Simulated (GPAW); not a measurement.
The system is TiMo.

```
Mo Ti
1.0
     1.59357   -2.36042    0.00000
     1.59357    2.36042    0.00000
     0.00000    0.00000    4.25072
Mo Ti
1 1
Direct
  0.00000 0.00000 0.00000
  0.50000 0.50000 0.50000
```

The cell comes from a database or a generator and needn't be the stable form of this composition.

Base run:

| Quantity | Value |
| --- | --- |
| Program | GPAW 26.7.0 |
| Functional | AM05 |
| Potentials or basis | PAW data sets generated in the run's folder for this functional |
| Cutoff | 600 eV |
| Basis | pw |
| k mesh | 10 × 10 × 6 |
| Occupations | fermi-dirac, width 0.05 eV |
| Spin | no spin polarisation |

Its results: band gap on the k mesh none (metal or under the smearing width); pressure -7.2 GPa.

Task: After a change of settings the same cell gave: band gap on the k mesh none (metal or under the smearing width); pressure -0.9 GPa. Which change was it?
A. functional from AM05 to BLYP
B. functional from AM05 to RPBE; potentials or basis from PAW data sets generated in the run's folder for this functional to the program's PAW data sets (release 1.2.1) made for this functional
C. functional from AM05 to PW91
D. functional from AM05 to LDA; potentials or basis from PAW data sets generated in the run's folder for this functional to the program's PAW data sets (release 1.2.1) made for this functional

Result: C.

PW91 binds less tightly than AM05, so the same cell stands under more pressure.

Time and hardware: 8 timed runs behind this (inputs of 2 atoms) took 32 s to 1.9 min of wall time each (median 41 s), on one thread of Intel Xeon 6975P-C (Granite Rapids). For example: BLYP single point, 32 s; RPBE single point, 39 s; PBE single point, 40 s; AM05 single point, 41 s; PW91 single point, 41 s; LDA single point, 42 s. The times give a sense of scale, and aren't a controlled comparison. The hosts were shared, so the times are rough.
